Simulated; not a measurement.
## Ta7BiO19, one structure, two calculations

Cell: an entry of the Crystallography Open Database (COD), its atoms then relaxed with PBE in this cell.

Space group P-6c2 (No. 188); a = 6.2198, c = 20.0298 Å, γ = 120.00°.

```
site  Wyckoff  site symmetry       x       y       z
 Ta1       2e            3.2  0.6667  0.3333  0.0000
 Ta3      12l              1  0.3605  0.0001  0.1562
  Bi       2c            3.2  0.3333  0.6667  0.0000
 O17      12l              1  0.7535  0.0002  0.1536
 O29       4i            3..  0.6667  0.3333  0.1684
 O33       4h            3..  0.3333  0.6667  0.1320
 O37       6k            m..  0.3750  0.9534  0.2500
 O43      12l              1  0.4276  0.0499  0.0566
```

One atom of each set is listed.

First run. Computed with an electronic-structure code: DFT, PBE, plane waves and PAW, scalar-relativistic, 420 eV cutoff, Γ-centred 4×4×1 k-points, Fermi–Dirac smearing 0.02 eV.

| site | V_zz (10²¹ V/m²) | η |
| --- | --- | --- |
| Ta1 | 0.40 | 0.00 |
| Ta3 | 30.1 | 0.25 |
| Bi | 6.79 | 0.00 |
| O17 | 2.62 | 0.61 |
| O29 | -2.22 | 0.00 |
| O33 | -0.61 | 0.00 |
| O37 | -2.32 | 0.81 |
| O43 | -2.02 | 0.45 |

Second run. The same atoms and settings, except that the functional is r2SCAN and the cutoff is 500 eV.

(1) What does the second run give?

## Answers

(1) 

```
site   V_zz     η  change of V_zz
 Ta1   0.33  0.00           -0.07
 Ta3   30.4  0.26           +0.38
  Bi   7.30  0.00           +0.51
 O17   2.86  0.45           +0.24
 O29  -2.39  0.00           -0.17
 O33  -0.70  0.00           -0.09
 O37  -2.56  0.83           -0.24
 O43  -2.10  0.32           -0.08
```

The largest change of V_zz is on Bi, from 6.79 to 7.30. In per cent, |V_zz| changes by +1 on Ta, +7 on Bi, +4 to +14 on O (all sites that start above 0.5). Where |V_zz| stays above 0.1, η moves most on O17, from 0.61 to 0.45.

Spin–orbit coupling is left out, which by the program's warning shifts gradients at and beside heavy atoms such as Bi by some per cent, and by up to a factor of two. With these PAW files V_zz is typically within 2 to 3 % of all-electron values, but misses above 10 % occur on Ta.
For the first run: At this cell the PBE pressure is 5 GPa, so with PBE the cell would grow if it were relaxed.

Of two timed runs behind this (inputs of 54 atoms), the shorter took 5.7 min of wall time and the longer 6.5 min, on one thread of Arm Neoverse V1. Launch command: `dft run input.yaml --threads 1 --pin off --max-ram 3072MiB --backend cpu --events-out ev --progress --plain --runs-dir out`. The hosts were shared, so the times are rough. The program was a development build.
